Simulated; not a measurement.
# ScBi under compression and expansion

Space group Fm-3m (No. 225). a = 6.024 Å, b = 6.024 Å, c = 6.024 Å, α = 90.00°, β = 90.00°, γ = 90.00°
```tsv
atom	site	symmetry	x	y	z
Sc	4b	m-3m	0.5000	0.0000	0.0000
Bi	4a	m-3m	0.0000	0.0000	0.0000
```

The runs use the primitive cell with vectors (0.000, 3.012, 3.012), (3.012, 0.000, 3.012), (3.012, 3.012, 0.000) Å, to which the k mesh refers.

Structure from Materials Project entry mp-570632 (possibly hypothetical), not relaxed further.

Spin–orbit coupling is left out, though it moves levels of the heavy atoms by tenths of an eV or more.

All numbers are computed: DFT, r2SCAN, all-electron LAPW, scalar-relativistic; DFT, r2SCAN, PAW with the program's default frozen-core files, scalar-relativistic.

For LAPW: a Γ-centred 10×10×10 k mesh, Fermi–Dirac smearing of 0.08 eV, basis error target 0.5 meV/atom, no spin polarisation. PAW takes a cutoff of 500 eV at this cell (files made with PBE, cores remade for this functional). The runs share mesh, smearing and spin set-up. Plane-wave (PAW) pressures include the program's estimate of the Pulay term.

The cell above is scaled evenly, with fractional coordinates and shape held.

```tsv
V/V(cell)	V (Å³/atom)	P, LAPW (GPa)	P, PAW (GPa)	free energy over the lowest listed, PAW (meV/atom)
0.9600	26.235	2.29	2.30	6.0
0.9800	26.781	0.86	0.86	0.7
1.0000	27.328	-0.44	-0.43	0.0
1.0200	27.875	-1.60	-1.60	3.5
1.0400	28.421	-2.65	-2.65	10.8
```

(1) What do Birch–Murnaghan fits to the pressures give?

## Answers

(1) LAPW: V0 = 27.14 Å³/atom, B0 = 63 GPa, B0′ = 4.2; PAW: V0 = 27.14 Å³/atom, B0 = 63 GPa, B0′ = 4.1.

Run times: 10 timed runs behind this (inputs of 2 atoms) took 7.9 to 24 s of wall time each (median 18 s), on one thread (processor not recorded). The program was a development build.
